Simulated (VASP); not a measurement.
# BiSe (Fm-3m) in VASP: notebook

One crystal, BiSe, is run at these levels: PBE, PBEsol, LDA; tasks: electric field gradients.

All numbers are computed with VASP 6.6.1; they aren't measurements. Logs are shortened: lines on timing, memory, paths and dates and some standing lists are left out, and cuts for length are marked.

### Step 1. The structure

The structure is cubic, space group Fm-3m (No. 225). The conventional cell has a = 5.990 Å, b = 5.990 Å, c = 5.990 Å, α = 90.00°, β = 90.00°, γ = 90.00°. Bi (site symmetry m-3m) is surrounded by 6 Se at 3.00 Å. Se (site symmetry m-3m) has 6 Bi at 3.00 Å as nearest neighbours.

Measurements of this composition are mostly on another form, of space group No. 164.

### Step 2. Electric field gradients, PBE, non-collinear spin, zero start, spin-orbit coupling

The input, INCAR:

```
SYSTEM = BiSe
ALGO = Normal
EDIFF = 1E-8
ENCUT = 520
GGA = PE
GGA_COMPAT = .False.
ISIF = 2
ISMEAR = -1
LASPH = .True.
LCHARG = .False.
LEFG = .True.
LNONCOLLINEAR = .True.
LORBIT = 11
LORBMOM = .True.
LREAL = .False.
LSORBIT = .True.
LWAVE = .False.
MAGMOM = 0 0 0 0 0 0
NBANDS = 33
NELM = 150
PREC = Accurate
SIGMA = 0.01
```

The input, KPOINTS:

```
k-points
0
Gamma
  8 8 8
  0 0 0
```

The input, POSCAR:

```
BiSe
1.0
    0.0000000000      2.9950000000      2.9950000000
    2.9950000000      0.0000000000      2.9950000000
    2.9950000000      2.9950000000      0.0000000000
Bi Se
1 1
Direct
    0.0000000000      0.0000000000      0.0000000000
    0.5000000000      0.5000000000      0.5000000000
```

Potentials or basis: VASP PAW PBE potentials, release 64 (Bi_d, Se).

On the command line:

```
$ cat potpaw_PBE.64/Bi_d/POTCAR potpaw_PBE.64/Se/POTCAR > POTCAR
$ mpirun -np 1 vasp_ncl > vasp.out
```

OUTCAR:

```text
SYSTEM = BiSe
   EDIFF = 1E-8
   ENCUT = 520
   GGA = PE
   ISIF = 2
   ISMEAR = -1
   LASPH = .True.
   LNONCOLLINEAR = .True.
   LORBIT = 11
   LREAL = .False.
   LSORBIT = .True.
   NELM = 150
   PREC = Accurate

 ion  position               nearest neighbor table
   1  0.000  0.000  0.000-   2 3.00   2 3.00   2 3.00   2 3.00   2 3.00   2 3.00
   2  0.500  0.500  0.500-   1 3.00   1 3.00   1 3.00   1 3.00   1 3.00   1 3.00

  LATTYP: Found a face centered cubic cell.
 ALAT       =     5.9900000000

  Lattice vectors:

 A1 = (   0.0000000000,   2.9950000000,   2.9950000000)
 A2 = (   2.9950000000,   0.0000000000,   2.9950000000)
 A3 = (   2.9950000000,   2.9950000000,   0.0000000000)

Analysis of symmetry for initial positions (statically):
=====================================================================
 Subroutine PRICEL returns:
 Original cell was already a primitive cell.

 Routine SETGRP: Setting up the symmetry group for a
 face centered cubic supercell.

 Subroutine GETGRP returns: Found 48 space group operations
 (whereof 48 operations were pure point group operations)
 out of a pool of 48 trial point group operations.

The static configuration has the point symmetry O_h .

Analysis of symmetry for dynamics (positions and initial velocities):
=====================================================================
 Subroutine PRICEL returns:
 Original cell was already a primitive cell.

 Routine SETGRP: Setting up the symmetry group for a
 face centered cubic supercell.

 Subroutine GETGRP returns: Found 48 space group operations
 (whereof 48 operations were pure point group operations)
 out of a pool of 48 trial point group operations.

The dynamic configuration has the point symmetry O_h .

Analysis of structural, dynamic, and magnetic symmetry:
=====================================================================
 Subroutine PRICEL returns:
 Original cell was already a primitive cell.

 Routine SETGRP: Setting up the symmetry group for a
 face centered cubic supercell.

 Subroutine GETGRP returns: Found 48 space group operations
 (whereof 48 operations were pure point group operations)
 out of a pool of 48 trial point group operations.

The overall configuration has the point symmetry O_h .

 Subroutine INISYM returns: Found 48 space group operations
 (whereof 48 operations are pure point group operations),
 and found     1 'primitive' translations

[... 1073 lines left out ...]
 ion       Cq(MHz)       eta       Q (mb)
----------------------------------------------------------------------
   1       0.000       0.000       1.000
   2      -0.000       0.000       1.000
----------------------------------------------------------------------

 orbital moment (x)

 # of ion     p       d       tot
 ----------------------------------------
  1         0.000  -0.000  -0.000
  2         0.000  -0.000  -0.000
 ----------------------------------------
            0.000  -0.000  -0.000

 orbital moment (y)

 # of ion     p       d       tot
 ----------------------------------------
  1         0.000  -0.000  -0.000
  2         0.000   0.000   0.000
 ----------------------------------------
            0.000  -0.000  -0.000

 orbital moment (z)

 # of ion     p       d       tot
 ----------------------------------------
  1         0.000   0.000   0.000
  2         0.000   0.000   0.000
 ----------------------------------------
            0.000   0.000   0.000

 Spin-Orbit-Coupling matrix elements

 Ion:    1  E_soc:     -1.8320589
 l=   1
     0.0000000    -0.2397701    -0.2397701
    -0.2397701     0.0000000    -0.2397701
    -0.2397701    -0.2397701     0.0000000
 l=   2
     0.0000000    -0.0131326     0.0000000    -0.0131326    -0.0524404
    -0.0131326     0.0000000    -0.0393303    -0.0131326    -0.0131101
     0.0000000    -0.0393303     0.0000000    -0.0393303     0.0000000
    -0.0131326    -0.0131326    -0.0393303     0.0000000    -0.0131101
    -0.0524404    -0.0131101     0.0000000    -0.0131101     0.0000000
 l=   3
     0.0000000     0.0000000     0.0000000     0.0000000     0.0000000     0.0000000     0.0000000
     0.0000000     0.0000000     0.0000000     0.0000000     0.0000000     0.0000000     0.0000000
     0.0000000     0.0000000     0.0000000     0.0000000     0.0000000     0.0000000     0.0000000
     0.0000000     0.0000000     0.0000000     0.0000000     0.0000000     0.0000000     0.0000000
     0.0000000     0.0000000     0.0000000     0.0000000     0.0000000     0.0000000     0.0000000
     0.0000000     0.0000000     0.0000000     0.0000000     0.0000000     0.0000000     0.0000000
     0.0000000     0.0000000     0.0000000     0.0000000     0.0000000     0.0000000     0.0000000

 Ion:    2  E_soc:     -0.0372905
 l=   1
     0.0000000    -0.0062939    -0.0062939
    -0.0062939     0.0000000    -0.0062939
    -0.0062939    -0.0062939     0.0000000
 l=   2
     0.0000000    -0.0000071     0.0000000    -0.0000071     0.0000859
    -0.0000071     0.0000000     0.0000644    -0.0000071     0.0000215
     0.0000000     0.0000644     0.0000000     0.0000644     0.0000000
    -0.0000071    -0.0000071     0.0000644     0.0000000     0.0000215
     0.0000859     0.0000215     0.0000000     0.0000215     0.0000000
 l=   3
     0.0000000     0.0000000     0.0000000     0.0000000     0.0000000     0.0000000     0.0000000
     0.0000000     0.0000000     0.0000000     0.0000000     0.0000000     0.0000000     0.0000000
     0.0000000     0.0000000     0.0000000     0.0000000     0.0000000     0.0000000     0.0000000
     0.0000000     0.0000000     0.0000000     0.0000000     0.0000000     0.0000000     0.0000000
     0.0000000     0.0000000     0.0000000     0.0000000     0.0000000     0.0000000     0.0000000
     0.0000000     0.0000000     0.0000000     0.0000000     0.0000000     0.0000000     0.0000000
     0.0000000     0.0000000     0.0000000     0.0000000     0.0000000     0.0000000     0.0000000

 total charge

# of ion       s       p       d       tot
------------------------------------------
    1        1.586   1.180   9.945  12.711
    2        1.508   2.257   0.035   3.801
--------------------------------------------------
tot          3.094   3.437   9.981  16.512

 magnetization (x)

# of ion       s       p       d       tot
------------------------------------------
    1        0.000  -0.000   0.000  -0.000
    2       -0.000   0.000   0.000  -0.000
--------------------------------------------------
tot         -0.000  -0.000   0.000  -0.000

 magnetization (y)

# of ion       s       p       d       tot
------------------------------------------
    1        0.000  -0.000   0.000  -0.000
    2        0.000  -0.000   0.000  -0.000
--------------------------------------------------
tot          0.000  -0.000   0.000  -0.000

 magnetization (z)

# of ion       s       p       d       tot
------------------------------------------
    1        0.000  -0.000   0.000   0.000
    2        0.000   0.000   0.000   0.000
--------------------------------------------------
tot          0.000  -0.000   0.000   0.000
```

OSZICAR:

```text
N       E                     dE             d eps       ncg     rms          rms(c)
DAV:   1     0.214930659734E+03    0.21493E+03   -0.99927E+03  1922   0.137E+03
DAV:   2     0.155878436387E+02   -0.19934E+03   -0.19138E+03  1946   0.395E+02
DAV:   3    -0.758115189222E+01   -0.23169E+02   -0.22509E+02  2278   0.141E+02
DAV:   4    -0.858501505054E+01   -0.10039E+01   -0.10005E+01  2311   0.305E+01
DAV:   5    -0.862607210364E+01   -0.41057E-01   -0.41053E-01  2882   0.598E+00    0.381E+00
DAV:   6    -0.851426707354E+01    0.11181E+00   -0.25120E-01  2515   0.278E+00    0.225E+00
DAV:   7    -0.851569298644E+01   -0.14259E-02   -0.64820E-02  2291   0.130E+00    0.100E+00
DAV:   8    -0.851646088420E+01   -0.76790E-03   -0.47904E-03  2514   0.704E-01    0.467E-01
DAV:   9    -0.851672525204E+01   -0.26437E-03   -0.54118E-04  2546   0.191E-01    0.626E-02
DAV:  10    -0.851668844020E+01    0.36812E-04   -0.35412E-04  2658   0.167E-01    0.260E-02
DAV:  11    -0.851670483218E+01   -0.16392E-04   -0.68297E-05  2221   0.475E-02    0.937E-03
DAV:  12    -0.851670636711E+01   -0.15349E-05   -0.72255E-06  2464   0.275E-02    0.254E-03
DAV:  13    -0.851670636886E+01   -0.17562E-08   -0.45942E-07  2726   0.631E-03    0.961E-04
DAV:  14    -0.851670638325E+01   -0.14385E-07   -0.56646E-08  2151   0.189E-03    0.701E-04
DAV:  15    -0.851670636306E+01    0.20187E-07   -0.31398E-08  1892   0.131E-03    0.133E-04
DAV:  16    -0.851670636814E+01   -0.50850E-08   -0.25755E-09  1503   0.382E-04
   1 F= -.85167064E+01 E0= -.85165371E+01  d E =-.338488E-03  mag=     0.0000    -0.0000    -0.0000
```

stdout:

```text
POSCAR found type information on POSCAR BiSe
 POSCAR found :  2 types and       2 ions
 scaLAPACK will be used
 LDA part: xc-table for (Slater+PW92), standard interpolation
 POSCAR, INCAR and KPOINTS ok, starting setup
 FFT: planning ... GRIDC
 FFT: planning ... GRID_SOFT
 FFT: planning ... GRID
 WAVECAR not read
 entering main loop
ion   1

ion   2
```

Run time: 80 s. Hardware: 1 thread of Intel Xeon Platinum 8488C (Sapphire Rapids), shared host; peak memory 0.34 GiB.

Results:

```
Free energy                                           : -8.5167 eV
Pressure                                              : 7.0 GPa
Net moment                                            : 0.00 μB per cell
Valence electrons inside the program's atomic spheres : Bi 12.71; Se 3.80
```

Moments on the atoms (μB; x, y, z):
```
Bi  0.00 0.00 0.00
Se  0.00 0.00 0.00
```

Electric field gradients, principal values (V/Å²):
| atom | Vxx | Vyy | Vzz |
| --- | --- | --- | --- |
| 1 Bi | -0.001 | -0.001 | 0.003 |
| 2 Se | 0.000 | 0.000 | 0.000 |

(Continued in part 2 of 2.)
